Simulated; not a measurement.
## Structures of LiBr: which is lowest?

Plane-wave DFT with scalar-relativistic PAW potentials, cutoff 420 eV, Γ-centred meshes chosen by cell and gap, Gaussian smearing with energies taken to zero width. Every cell was relaxed (cell and atoms) in a run of its own, within the symmetry of its start. Functional: PBEsol.

Relaxed structures (starts from databases or built by putting these elements on another compound's sites):
A. Fm-3m, 2 atoms in the computed cell, a = 5.412 Å; sites (symmetry × multiplicity) Li m-3m × 4, Br m-3m × 4; start: database
B. P6_3mc, 4 atoms in the computed cell, a = 4.133 Å, c = 6.622 Å; sites (symmetry × multiplicity) Li 3m. × 2, Br 3m. × 2; start: database

Q: Rank them by energy. Could pressure change the order?

A:
| structure | group | E − E(lowest) (meV/atom) | V (Å³/atom) | gap on mesh (eV) |
| --- | --- | --- | --- | --- |
| A | Fm-3m | 0.0 | 19.81 | 4.98 |
| B | P6_3mc | 14.3 | 24.49 | 4.83 |

A is lowest, 14 meV/atom under B. The lowest is also the densest of these, so pressure wouldn't bring one of the others in at first order. Other structures may lie lower than all of these, and vibrations aren't counted.

Time and hardware: of two timed runs behind this (PBEsol cell relaxation; inputs of 2 to 4 atoms), the shorter took 3.1 s of wall time and the longer 9.2 s, on 1 to 2 threads of Arm Neoverse V1. The hosts were shared, and the program was a development build.
